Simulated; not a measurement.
Crystal: MnNi3.

```
Ni Mn
1.0
     3.59300    0.00000    0.00000
     0.00000    3.59300    0.00000
     0.00000    0.00000    3.59300
Ni Mn
3 1
Direct
  0.50000 0.50000 0.00000
  0.50000 0.00000 0.50000
  0.00000 0.50000 0.50000
  0.00000 0.00000 0.00000
```

Alike in all runs: program unnamed; functional PBE; potentials or basis built-in PAW; cutoff 420 eV (not typed: the program's choice for these potentials); k mesh 7 × 7 × 7; occupations fermi-dirac, width 0.05 eV.

Starts and where they ended:

| start | free energy over the lowest (meV/atom) | net moment (μB) | site or absolute moments (μB) | gap |
| --- | --- | --- | --- | --- |
| collinear spin, ferromagnetic start of up to 5.5 μB | 0.0 | 4.88 | Ni +0.57; Mn +3.22 | none (metal or under the smearing width) |
| collinear spin, random start of up to 2.55 μB | 0.0 | 4.88 | Ni +0.57; Mn +3.22 | none (metal or under the smearing width) |
| no spin polarisation | 285.5 | - | - | none (metal or under the smearing width) |
| collinear spin, antiferromagnetic start of up to 4 μB | 0.0 | -4.88 | Ni -0.57; Mn -3.22 | none (metal or under the smearing width) |
| collinear spin, ferrimagnetic start of up to 2 μB | 0.0 | -4.88 | Ni -0.57; Mn -3.22 | none (metal or under the smearing width) |
| collinear spin, ferromagnetic start of up to 4 μB | 0.0 | 4.88 | Ni +0.57; Mn +3.22 | none (metal or under the smearing width) |

Allowing spin polarisation gains 285 meV/atom. A still lower state may exist.

Caveats: the starting moments weren't kept (some runs).

Run times: 6 timed runs behind this (PBE single point; inputs of 4 atoms) took 1.6 to 26 s of wall time each (median 12 s), on 2 threads of Arm Neoverse V1. Launch command: `dft run input.yaml --threads 2 --pin off --max-ram 5632MiB --backend cpu --events-out ev --progress --plain --runs-dir out`. The hosts were shared with other jobs. The program was a development build.
